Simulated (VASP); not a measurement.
Set up this calculation in VASP 6.6.1, as the native input.

| Property | Result |
| --- | --- |
| Task | single point |
| Functional | PBE |
| Potentials or basis | VASP PAW PBE potentials, release 64 (Al, Ir) |
| Cutoff | 520 eV |
| k mesh | 6 × 6 × 6 |
| Occupations | gaussian, width 0.1 eV |
| Spin | no spin polarisation |
| Dipole correction | no |
| Further INCAR settings | ALGO = Normal; EDIFF = 1e-07; NBANDS = 13 |

The structure of AlIr lies in POSCAR:

```
AlIr
1.0
    2.9945548500      0.0000000000      0.0000000000
    0.0000000000      2.9945548500      0.0000000000
    0.0000000000      0.0000000000      2.9945548500
Al Ir
1 1
Direct
    0.0000000000      0.0000000000      0.0000000000
    0.5000000000      0.5000000000      0.5000000000
```

The cell comes from a database or a generator and needn't be the stable form of this composition.

One way to write it, as run:

INCAR

```
SYSTEM = AlIr
PREC     = Accurate       ! precision mode
ENCUT    = 520            ! plane-wave cutoff, eV
EDIFF    = 1E-7           ! SCF threshold, eV
ISMEAR   = 0              ! smearing method
SIGMA    = 0.1            ! smearing width, eV
LREAL    = .FALSE.        ! projectors in reciprocal space
LASPH    = .TRUE.         ! aspherical terms in the spheres
NELM     = 100            ! most SCF steps
ALGO     = Normal         ! electronic algorithm
ISIF     = 2              ! what is computed and relaxed
LWAVE    = .FALSE.        ! write WAVECAR
LCHARG   = .FALSE.        ! write CHGCAR
GGA      = PE             ! functional
NBANDS   = 13             ! bands
```

KPOINTS

```
regular mesh
0
G
  6 6 6
  0 0 0
```

Potentials or basis: VASP PAW PBE potentials, release 64 (Al, Ir).

Launch:

```sh
$ cat potpaw_PBE.64/Al/POTCAR potpaw_PBE.64/Ir/POTCAR > POTCAR
$ mpirun -np 1 vasp_std > vasp.out
```

It gave:

```json
{
 "Pressure": "6.1 GPa",
 "Band gap on the k mesh": "none (metal or under the smearing width)"
}
```

It took 3.8 s on 1 thread of AMD EPYC 9R45 96-Core Processor (Zen 5) (shared host), peak memory 0.11 GiB.
